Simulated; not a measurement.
**Choice of functional: HfOs**

```
Hf Os
1.0
     3.23900    0.00000    0.00000
     0.00000    3.23900    0.00000
     0.00000    0.00000    3.23900
Hf Os
1 1
Direct
  0.00000 0.00000 0.00000
  0.50000 0.50000 0.50000
```

Atom numbers follow the list: Hf1, Os2.

Conventional cell: a = 3.239 Å, b = 3.239 Å, c = 3.239 Å, α = 90.00°, β = 90.00°, γ = 90.00°. Around Hf (atom 1) lie 8 Os at 2.81 Å. Os (atom 2) has 8 Hf at 2.81 Å as nearest neighbours.

The cell is COD entry 1523505, as deposited and not checked against the literature; nothing was relaxed.

No spin–orbit coupling, which matters for the heavy atoms here.

One fixed cell is solved with several functionals by LAPW (all electrons), scalar-relativistically. A positive pressure means that the functional wants a larger cell.

Sampling and basis: a Γ-centred 10×10×10 k mesh, Fermi–Dirac smearing of 0.05 eV, basis error target 1 meV/atom, no spin polarisation.

```tsv
setting	P (GPa)	lowest level at Γ above −25 eV, from the valence-band top or, without a gap, the Fermi level (eV)
PBE	4.31	-11.74
LDA	-8.85	-11.78
PBEsol	-3.53	-11.69
r²SCAN	1.03	-12.08
```

Cost: 4 timed runs behind this (inputs of 2 atoms) took 18 to 36 s of wall time each, on one thread of Intel Xeon 6975P-C (Granite Rapids), where recorded. Some hosts were shared, and the program was a development build.
